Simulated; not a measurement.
Na2CdH4S2O10: field gradients at two levels of theory

Cell: an entry of the Crystallography Open Database (COD), ions relaxed with PBE at fixed cell.

Space group P2_1/c (No. 14); a = 5.9080, b = 13.0330, c = 5.5670 Å, β = 106.03°.

| site | Wyckoff | site symmetry | x | y | z |
| --- | --- | --- | --- | --- | --- |
| Na | 4e | 1 | 0.5839 | 0.1163 | 0.2655 |
| Cd | 2a | -1 | 0.0000 | 0.0000 | 0.0000 |
| H7 | 4e | 1 | 0.6777 | 0.1632 | 0.8252 |
| H11 | 4e | 1 | 0.9079 | 0.2124 | 0.0084 |
| S | 4e | 1 | 0.2427 | 0.1188 | 0.5846 |
| O19 | 4e | 1 | 0.2504 | 0.0409 | 0.3865 |
| O23 | 4e | 1 | 0.2938 | 0.0625 | 0.8309 |
| O27 | 4e | 1 | 0.0089 | 0.1684 | 0.5268 |
| O31 | 4e | 1 | 0.8044 | 0.1506 | 0.9831 |
| O35 | 4e | 1 | 0.4359 | 0.1943 | 0.5968 |

One atom of each set is listed.

First run. Method: Kohn–Sham DFT, PBE, plane waves and PAW, scalar-relativistic, 420 eV cutoff, Γ-centred 4×2×4 k-points, Fermi–Dirac smearing 0.02 eV.

| site | V_zz (10²¹ V/m²) | η |
| --- | --- | --- |
| Na | -1.09 | 0.28 |
| Cd | -4.87 | 0.26 |
| H7 | 2.92 | 0.14 |
| H11 | 2.98 | 0.13 |
| S | -1.01 | 0.44 |
| O19 | 14.18 | 0.12 |
| O23 | 13.88 | 0.17 |
| O27 | 13.75 | 0.12 |
| O31 | -11.78 | 0.72 |
| O35 | 13.66 | 0.12 |

Second run. The same atoms and settings, except that the functional is r2SCAN and the cutoff is 500 eV.

**Question.** Given the first result, estimate the second.

**Answer.** 

```json
{"site": "Na", "V_zz": "-1.14", "η": "0.29", "change of V_zz": "-0.05"}
{"site": "Cd", "V_zz": "-5.22", "η": "0.21", "change of V_zz": "-0.35"}
{"site": "H7", "V_zz": "2.83", "η": "0.15", "change of V_zz": "-0.09"}
{"site": "H11", "V_zz": "2.89", "η": "0.14", "change of V_zz": "-0.09"}
{"site": "S", "V_zz": "-1.12", "η": "0.48", "change of V_zz": "-0.11"}
{"site": "O19", "V_zz": "14.61", "η": "0.11", "change of V_zz": "+0.43"}
{"site": "O23", "V_zz": "14.33", "η": "0.15", "change of V_zz": "+0.45"}
{"site": "O27", "V_zz": "14.15", "η": "0.11", "change of V_zz": "+0.40"}
{"site": "O31", "V_zz": "-12.12", "η": "0.74", "change of V_zz": "-0.34"}
{"site": "O35", "V_zz": "14.17", "η": "0.11", "change of V_zz": "+0.51"}
```

The largest change of V_zz is on O35, from 13.66 to 14.17. In per cent, |V_zz| changes by +5 on Na, +7 on Cd, -3 on H, +11 on S, +3 to +4 on O (all sites that start above 0.5).

Without spin–orbit coupling (the program notes it for Cd) the gradients can shift by some per cent, and by up to a factor of two, as the program warns. The lattice is static: at room temperature water may turn and average the couplings of its hydrogen. The entry's hydrogen positions were far off; the other atoms hardly move on relaxation.
For the second run: The largest force is 0.7 eV/Å, so the atoms aren't at the calculated equilibrium and relaxing them would move these values.

Cost: of two timed runs behind this (inputs of 38 atoms), the shorter took 78 s of wall time and the longer 2.7 min, on 4 threads of Arm Neoverse V1. Launch command: `dft run input.yaml --threads 4 --pin off --max-ram 8192MiB --backend cpu --events-out ev --progress --plain --runs-dir out`. The hosts were shared, and the program was a development build.
